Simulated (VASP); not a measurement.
CaCuO2 under changes of volume

One of the cells (12.435 Å³/atom); the others are scaled copies at fixed shape and fractional positions:

```xyz
4
Lattice="3.9228 0.0000 0.0000 0.0000 3.9228 0.0000 0.0000 0.0000 3.2323" Properties=species:S:1:pos:R:3 pbc="T T T"
Cu    0.0000    0.0000    0.0000
Ca    1.9614    1.9614    1.6161
O     1.9614    0.0000    0.0000
O     0.0000    1.9614    0.0000
```

The cell comes from a database or a generator and needn't be the stable form of this composition.

| Item | Value |
| --- | --- |
| Program | VASP 6.6.1 |
| Functional | PBE |
| Potentials or basis | VASP PAW PBE potentials, release 64 (Cu, Ca_sv, O) |
| Cutoff | 520 eV |
| k mesh | 7 × 7 × 8 |
| Occupations | fermi-dirac, width 0.05 eV |
| Spin | no spin polarisation |

| volume (Å³/atom) | energy over the lowest point (meV/atom) | pressure (GPa) |
| --- | --- | --- |
| 11.460 | 13.95 | 7.6 |
| 11.703 | 4.63 | 4.3 |
| 11.947 | 0.00 | 1.4 |
| 12.435 | 2.91 | -3.5 |
| 12.679 | 9.58 | -5.6 |
| 12.923 | ? | ? |

**Question.** What does the run at 12.923 Å³/atom give?

**Answer.** Energy over the lowest point 19.27 meV/atom; pressure -7.5 GPa.

Worked out: A Birch-Murnaghan fit of order 3 (a polynomial in V^(-2/3)) to the other rows has its minimum at 12.09 Å³/atom with B0 = V·E''(V) = 128 GPa and B' = 4.8 at fixed shape and positions, which overstates the stiffness. It gives 19.22 meV/atom at 12.923 Å³/atom, against the run's 19.27, and -dE/dV = -7.2 GPa, against -7.5.

Energies are extrapolated to zero smearing.

Caveats: an odd number of electrons without spin polarisation forces a metal; a magnetic or distorted state may lie lower; the run has no spin polarisation.

Timing: 6 timed runs behind this (PBE equation of state; inputs of 4 atoms) needed 30 to 34 s of wall time each (median 32 s), on one MPI rank of AMD EPYC 9R45 (Zen 5). Launch command: `mpirun -np 1 vasp_std > vasp.out`. The hosts were shared with other jobs.
